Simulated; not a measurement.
# Bi2Te2Se (R-3m): further runs, part 2 of 2

Earlier steps stand in the parts before.

### 3 Relaxation of cell and atoms, BLYP+D4

input.yaml reads:

```yaml
crystal:
  lattice:
    - [2.1609687617, 1.2476358963, 10.5855712543]
    - [-2.1609687617, 1.2476358963, 10.5855712543]
    - [0.0, -2.4952717926, 10.5855712543]
  atoms:
    - { symbol: Bi, position: [0.39172124, 0.39172124, 0.39172124] }
    - { symbol: Bi, position: [0.60827876, 0.60827876, 0.60827876] }
    - { symbol: Te, position: [0.78040487, 0.78040487, 0.78040487] }
    - { symbol: Te, position: [0.21959513, 0.21959513, 0.21959513] }
    - { symbol: Se, position: [0.0, 0.0, 0.0] }
hamiltonian:
  xc: blyp
  pseudopotentials: { kind: paw }
  dispersion: d4
kpoints:
  mp_grid: { grid: [7, 7, 7] }
scf:
  occupations: { method: fermi_dirac, width: 0.05 }
output:
  forces: true
  stress: true
  write_density: true
  write_potential: true
  elf: true
  volumetric_format: npy
relax:
  f_tol: 0.01
  max_steps: 40
  cell: { stress_tol: 0.05 }
```

Potentials or basis: built-in PAW.

On the command line:

```console
dft run input.yaml --threads 2 --pin off --max-ram 5120MiB --backend cpu --events-out ev --progress --plain --runs-dir out
```

The log of the run:

```text
Warning: RAYON_NUM_THREADS=2 ignored (pool sized by the plan → 2); use --threads N
basis.fft_grid_basis auto: the FFT boxes are laid along the combinations [[1, -1, 0], [0, 1, 0], [0, -1, 1]] of the cell's own vectors, 4.322, 10.876 and 4.322 Å long. The dense box has 30×75×30 points. Along the cell's own vectors, as sized, it would have 75×75×75, 6.25 times as many. Of the 12 symmetry operations that the crystal satisfies within crystal.symmetry.tolerance (time reversal apart; of a slab, those that keep its plane) the dense box along the cell's own vectors carries 12, and the one as laid loses 8 of those. basis.fft_grid_basis: typed keeps the cell's own vectors: state it where this run's energies or levels are differenced outside the engine with another run's, or held beside a run that keeps those vectors. Those combinations have planes normal to reciprocal vector 3, as the cell's own vectors have. Each planar average written beside output.write_density, output.write_potential has a row for each plane of the box: 30. The volumetric files lie along those combinations, not along the cell's own vectors: a cube or XSF file states them, and fields.json those of NumPy files.
Engine: dft, x86_64-unknown-linux-gnu
Pseudopotentials: kind: paw
Pseudopotential: Bi, paw, valence charge 15, recommended cutoff 420 eV (normal), Bi.paw
Pseudopotential: Te, paw, valence charge 16, recommended cutoff 420 eV (normal), Te.paw
Pseudopotential: Se, paw, valence charge 16, recommended cutoff 420 eV (normal), Se.paw
Functional definition: BLYP
  parameter beta = 0.0042
  parameter a = 0.04918
  parameter b = 0.132
  parameter c = 0.2533
  parameter d = 0.349
  exchange = b88_x(beta = beta)
  correlation = lyp_c(a = a, b = b, c = c, d = d)
Crystal: 5 atoms, lattice volume = 171.239 Å³
Basis set: ecut = 420 eV, 3335 PW (Γ), FFT grids on a1−a2, a2, −a2+a3, exchange–correlation on 60×150×60 points (8 copies of the dense FFT grid, shifted against one another)
Bands: 47, of which v1, the nominal top of the filled ones, is band 39 counted from 1 (38 counted from 0)
Symmetry: 12 space group operations
Space group: R-3m (ITA 166), of the structure as read, at distance tolerance 5.6e-5 Å
k-points: 44 of 343
Non-local potential: Bi, projectors of the file, l = 0: 2, l = 1: 2, l = 2: 2, l = 3: 2
Non-local potential: Te, projectors of the file, l = 0: 2, l = 1: 2, l = 2: 2, l = 3: 2
Non-local potential: Se, projectors of the file, l = 0: 2, l = 1: 2, l = 2: 3, l = 3: 1
PAW form: soft (Blöchl's): semilocal exchange-correlation on the pseudo side does not see the compensation charge
PAW frozen core: Bi, regenerated for the run's functional, and the local potential with it (the file was generated under x = pbe(κ = 0.804, μ = 0.2195149727645171), c = pbe(β = 0.06672455060314922))
PAW frozen core: Te, regenerated for the run's functional, and the local potential with it (the file was generated under x = pbe(κ = 0.804, μ = 0.2195149727645171), c = pbe(β = 0.06672455060314922))
PAW frozen core: Se, regenerated for the run's functional, and the local potential with it (the file was generated under x = pbe(κ = 0.804, μ = 0.2195149727645171), c = pbe(β = 0.06672455060314922))
PAW one-centre angular grid: Bi, 590 points (default); XC on 64 Gauss nodes
PAW one-centre angular grid: Te, 590 points (default); XC on 64 Gauss nodes
PAW one-centre angular grid: Se, 590 points (default); XC on 64 Gauss nodes
Initial density: superposition of atomic densities (neutral atoms: chi_scale 0, normalization atom), corrected by the library's trained network
Initial wavefunctions: pseudopotential atomic-orbital guess
Functional: x = b88, c = lyp
SCF iter   1: F=—  HF=-44330.770616 eV  |F-HF|=—  |Δ(HF+E_count)|=         —  Δρ=5.46e-3  dr2=7.41e-2  ethr=1.77e-3  ⟨swp⟩=8.9  Hψ=9024  notcnv=0  defer=3
preconditioner: auto → Resta (q_TF=auto, 2.393 Å⁻¹)  ε∞=4.0  [insulator: Δε(μ)=0.561 eV  Ē_g=8.707 eV  σ=0.050 eV  W_gap=0.99  n_scr=44 (ndim 8)  ℏωp=15.0 eV  f_vac=0.050  D(μ)=0.00/eV (n_scr^D=0)  ε∞_Penn≈4.0]
[... 62 lines left out ...]
SCF converged after 7 iterations
Free energy (F): -44330.836443 eV
Harris-Foulkes:  -44330.836443 eV  (|F-HF|=1.46e-11)
Internal energy: -44330.836073 eV  (E = F + TS)
E sigma→0 (E₀):  -44330.836258 eV
Entropy (-TS):   -0.000370 eV (-0.074 meV/atom)
Fermi energy:    9.452436 eV
--- Per-component energies (eV) ---
  E_band       = -1089.792008
  E_kinetic    = 1087.833487
  E_local      = -8279.701927  (includes V_loc(G=0)·N_el)
  E_nonlocal   = -108.119677
  E_hartree    = 3947.086621
  E_xc         = -648.182727
  E_vxc        = -584.211881  (∫ρ·V_xc dr)
  E_paw        = -32672.692842  (= ΣΔE_a)
  E_vpaw       = -1099.763136  (= ΣTr[D̂ρ^β])
  E_aug_tail   = -0.002016  (compensation charges beyond the density's cutoff)
  E_ewald      = -7652.700724
  E_disp       = -4.392663  (pairwise vdW)
  E_core_change = 0.036396  (= ΣΔE_core)
  E_smearing   = -0.000370  (= −TS)
  E_closure    = 0.000000  (closes the sum)
  Σ components = -44330.836443   (vs F -44330.836443, Δ=0.00e0)
--- Forces (eV/Å), atoms counted from 1 ---
  atom   1  Bi    -0.00000000     0.00000000     0.00370604
  atom   2  Bi     0.00000000    -0.00000000    -0.00370604
  atom   3  Te    -0.00000000     0.00000000     0.00841866
  atom   4  Te     0.00000000    -0.00000000    -0.00841866
  atom   5  Se     0.00000000     0.00000000     0.00000000
  max |Σ_I F_I| component: 5.78e-19 eV/Å
--- Stress (GPa, compression-positive) ---
        0.019240       0.000000      -0.000000
        0.000000       0.019240      -0.000000
       -0.000000      -0.000000       0.023989
  P = ⅓ Tr σ = 0.0208 GPa (0.208 kbar)
--- Band table (eV; the first three rows and the last of 44) ---
  k-point 0: bands = ["-37.8954", "-37.8938", "-37.8938", "-37.8825", "-37.8825", "-27.1139", "-27.1139", "-27.1084", "-27.1077", "-27.1077", "-27.1074", "-27.1063", "-27.1063", "-27.1047", "-27.1047", "-13.7654", "-13.7654", "-13.7629", "-13.7629", "-13.7533", "-13.7516", "-13.7513", "-13.7513", "-13.7471", "-13.7471", "-4.4625", "-3.2170", "-2.6170", "0.4542", "0.4924", "7.0572", "7.3221", "7.3221", "7.4416", "7.8855", "7.8855", "8.4682", "8.4682", "9.3909", "9.5103", "10.2364", "10.2364", "11.3534", "11.6317", "11.6317", "15.2454", "15.2879"]
  k-point 1: bands = ["-37.8954", "-37.8938", "-37.8938", "-37.8825", "-37.8825", "-27.1139", "-27.1138", "-27.1085", "-27.1081", "-27.1077", "-27.1068", "-27.1063", "-27.1060", "-27.1047", "-27.1046", "-13.7671", "-13.7642", "-13.7629", "-13.7606", "-13.7533", "-13.7519", "-13.7515", "-13.7497", "-13.7480", "-13.7469", "-4.3070", "-3.0672", "-2.5098", "0.2115", "0.4287", "6.2902", "6.5363", "6.9244", "7.0580", "7.9009", "8.0462", "8.1526", "8.4219", "8.5995", "10.5357", "10.8847", "10.9758", "11.3521", "11.5564", "11.9263", "14.3685", "15.0091"]
  k-point 2: bands = ["-37.8954", "-37.8938", "-37.8938", "-37.8825", "-37.8824", "-27.1138", "-27.1134", "-27.1096", "-27.1077", "-27.1076", "-27.1066", "-27.1059", "-27.1054", "-27.1047", "-27.1044", "-13.7721", "-13.7679", "-13.7589", "-13.7564", "-13.7562", "-13.7521", "-13.7498", "-13.7472", "-13.7458", "-13.7449", "-3.8766", "-2.6700", "-2.2268", "-0.3854", "0.0897", "5.2034", "5.9322", "6.1943", "6.4171", "7.1907", "7.2187", "8.3220", "8.3398", "8.7144", "10.3488", "11.0103", "11.2344", "11.9852", "12.2087", "13.2398", "13.6196", "15.5177"]
  k-point 43: bands = ["-37.8954", "-37.8938", "-37.8938", "-37.8825", "-37.8825", "-27.1139", "-27.1138", "-27.1085", "-27.1081", "-27.1077", "-27.1068", "-27.1063", "-27.1061", "-27.1047", "-27.1046", "-13.7671", "-13.7642", "-13.7629", "-13.7606", "-13.7533", "-13.7519", "-13.7515", "-13.7498", "-13.7480", "-13.7469", "-4.2710", "-3.3001", "-2.1749", "-0.3031", "0.8157", "6.2043", "6.7875", "6.9790", "7.0879", "7.5982", "7.5986", "8.3525", "8.5007", "9.0919", "10.0799", "10.5567", "10.8982", "11.6659", "11.8015", "12.0516", "14.7234", "15.2255"]
--- Relaxed structure (4 steps of the walk, 4 accepted, 1 SCFs on fresh bases) ---
  F+E_penalty+E_count = -44330.83644263 eV   max|allowed force component| = 8.419e-3 eV/Å   (the final SCF, on the basis selected at the relaxed cell)
  cell:  # Å, volume = 163.0408 Å³
    - [2.1728032599119143, 1.25446854700624, 9.969302893535865]
    - [-2.1728032599119143, 1.25446854700624, 9.969302893535865]
    - [-3.0943647057047494e-34, -2.50893709401248, 9.969302893535865]
  atoms:
    - { symbol: Bi, position: [0.3950297084464639, 0.3950297084464639, 0.3950297084464639] }
    - { symbol: Bi, position: [0.6049702915535364, 0.6049702915535364, 0.6049702915535364] }
    - { symbol: Te, position: [0.7874494559049983, 0.7874494559049983, 0.7874494559049983] }
    - { symbol: Te, position: [0.21255054409500201, 0.21255054409500201, 0.21255054409500201] }
    - { symbol: Se, position: [8.193811341415036e-20, 8.193811341415045e-20, 8.193811341415048e-20] }
```

Wall time 36 s (2 threads of AMD EPYC 7B13 (Zen 3), shared host); peak memory 0.73 GiB.

What came out:

| Item | Value |
| --- | --- |
| Free energy | -44330.8364 eV |
| Relaxed volume | 32.61 Å³/atom |
| Relaxed cell | a = 10.280 Å, b = 10.280 Å, c = 10.280 Å, α = 24.40°, β = 24.40°, γ = 24.40° |
| Space group after relaxing (to 0.05 Å) | R-3m (No. 166) |
| Energy gained by relaxing | 17.6 meV/atom |
| Ionic steps | 5 |
| Pressure after relaxing | 0.0 GPa |
| Largest force after relaxing | 0.008 eV/Å |
| Band gap on the k mesh | 0.12 eV, direct |

Forces on the atoms (eV/Å):
```
Bi   0.000  0.000  0.004
Bi   0.000  0.000 -0.004
Te   0.000  0.000  0.008
Te   0.000  0.000 -0.008
Se   0.000  0.000  0.000
```

Step by step:
```
step  energy change (eV)  largest force (eV/Å)  volume (Å³)
   1              0.0000                0.3258       171.24
   2             -0.0582                0.1958       165.59
   3             -0.0846                0.1033       163.46
   4             -0.0897                0.0084       163.04
   5             -0.0882                0.0084       163.04
```

Final structure:
```yaml
crystal:
  lattice:
    - [2.17280, 1.25447, 9.96930]
    - [-2.17280, 1.25447, 9.96930]
    - [0.00000, -2.50894, 9.96930]
  atoms:
    - { symbol: Bi, position: [0.39503, 0.39503, 0.39503] }
    - { symbol: Bi, position: [0.60497, 0.60497, 0.60497] }
    - { symbol: Te, position: [0.78745, 0.78745, 0.78745] }
    - { symbol: Te, position: [0.21255, 0.21255, 0.21255] }
    - { symbol: Se, position: [0.00000, 0.00000, 0.00000] }
```

Caveat: odd divisions of the mesh miss points on the zone boundary, where band edges often lie, so the gap on the mesh can be too wide; the plane-wave basis is chosen anew once the cell has moved, so the energies of steps on either side of that aren't comparable; spin-orbit coupling is left out, which as a rule narrows the gap of such compounds by several tenths of an eV; the PAW data sets come from PBE, with cores solved anew for the run's functional, which leaves a small shift of forces and pressure.

### 4 Single point, PBE

input.yaml: that of step 3 with these lines changed.

```diff
@@ -12,7 +12,6 @@
 hamiltonian:
-  xc: blyp
+  xc: pbe
   pseudopotentials: { kind: paw }
-  dispersion: d4
 kpoints:
-  mp_grid: { grid: [7, 7, 7] }
+  mp_grid: { grid: [13, 13, 13] }
 scf:
@@ -22,9 +21,2 @@
   stress: true
-  write_density: true
-  write_potential: true
-  elf: true
-  volumetric_format: npy
-relax:
-  f_tol: 0.01
-  max_steps: 40
-  cell: { stress_tol: 0.05 }
+  eigenvalues: true
```

On the command line:

```console
dft run input.yaml --threads 2 --pin off --max-ram 5120MiB --backend cpu --events-out ev --progress --plain --runs-dir out
```

Wall time 30 s (2 threads of AMD EPYC 7B13 (Zen 3), shared host); peak memory 1.4 GiB.

Results (log left out):

| Item | Value |
| --- | --- |
| Free energy | -44223.6183 eV |
| Pressure | 0.9 GPa |
| Largest force | 0.130 eV/Å |
| Band gap on the k mesh | 0.47 eV, direct |

Forces on the atoms (eV/Å):
```
Bi   0.000  0.000 -0.044
Bi   0.000  0.000  0.044
Te   0.000  0.000  0.130
Te   0.000  0.000 -0.130
Se   0.000  0.000  0.000
```

Levels at points of the mesh, in eV from the valence-band top:
| k point | band 37 | band 38 | band 39 | band 40 | band 41 | band 42 |
| --- | --- | --- | --- | --- | --- | --- |
| (0.00, 0.00, 0.00) | -0.62 | -0.62 | 0.00 | 0.47 | 1.40 | 1.40 |

Caveat: odd divisions of the mesh miss points on the zone boundary, where band edges often lie, so the gap on the mesh can be too wide; spin-orbit coupling is left out, which as a rule narrows the gap of such compounds by several tenths of an eV.

### 5 Summary

| task | level | cell | k mesh | gap on the mesh (eV) | pressure (GPa) | relaxed volume (Å³/atom) | largest force (eV/Å) |
| --- | --- | --- | --- | --- | --- | --- | --- |
| relaxation of cell and atoms | PBEsol+D4 | relaxed | 7 × 7 × 7 | - | 0.0 | 30.59 | - |
| relaxation of cell and atoms | BLYP+D4 | relaxed | 7 × 7 × 7 | 0.12 | 0.0 | 32.61 | 0.01 |
| single point | PBE | as given | 13 × 13 × 13 | 0.47 | 0.9 | - | 0.13 |

Alike in all rows: potentials or basis built-in PAW; no spin polarisation; cutoff (eV) 420; smearing fermi-dirac 0.05 eV.

Caveats: the plane-wave basis is chosen anew once the cell has moved, so the energies of steps on either side of that aren't comparable (some runs); the PAW data sets come from PBE, with cores solved anew for the run's functional, which leaves a small shift of forces and pressure (some runs); odd divisions of the mesh miss points on the zone boundary, where band edges often lie, so the gap on the mesh can be too wide (some runs); spin-orbit coupling is left out, which as a rule narrows the gap of such compounds by several tenths of an eV (some runs); spin-orbit coupling is left out, which moves the levels of the heavy elements (some runs).

Total energies depend on the potentials used, so only differences within one code and one set of settings carry meaning.
